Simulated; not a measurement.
## MnPt3: the effect of functional

Crystal: MnPt3.

```
CELL_PARAMETERS angstrom
3.97649 0.00000 0.00000
0.00000 3.97649 0.00000
0.00000 0.00000 3.97649
ATOMIC_POSITIONS crystal
Pt 0.50000 0.50000 0.00000
Pt 0.50000 0.00000 0.50000
Pt 0.00000 0.50000 0.50000
Mn 0.00000 0.00000 0.00000
```

The cell isn't the ideal one: volume scaled by 1.06.

Alike in all runs:

- Program: an electronic-structure code
- Task: single point
- Potentials or basis: built-in PAW
- k mesh: 7 × 7 × 7
- Occupations: fermi-dirac, width 0.05 eV
- Spin: collinear spin, ferromagnetic start
- Starting moments: [0.0, 0.0, 0.0, 4.0] μB

One run gave: pressure -21.4 GPa; moment 4.18 μB. Which functional did it use?
A. r2SCAN
B. LDA
C. PBEsol

B.

| functional | cutoff | pressure (GPa) | moment (μB) |
| --- | --- | --- | --- |
| LDA | 420 eV (not typed: the program's choice for these potentials) | -21.4 | 4.18 |
| PBEsol | 420 eV (not typed: the program's choice for these potentials) | -16.2 | 4.22 |
| r2SCAN | 500 eV (not typed: the program's choice for these potentials) | -10.4 | 4.50 |

Caveats: the PAW data sets come from PBE, with cores solved anew for the run's functional, which leaves a small shift of forces and pressure; the magnetic or orbital state may not be the lowest (some runs).

Wall-clock times with 4 atoms in the input: LDA single point, 6.5 s; PBEsol single point, 9.5 s; r2SCAN single point, 20 s. They ran on one thread of Intel Xeon at 2.3 GHz. Launch command: `dft run input.yaml --threads 1 --pin off --max-ram 3584MiB --backend cpu --events-out ev --progress --plain --runs-dir out`. This isn't a like-for-like benchmark. The hosts were shared, and the program was a development build.
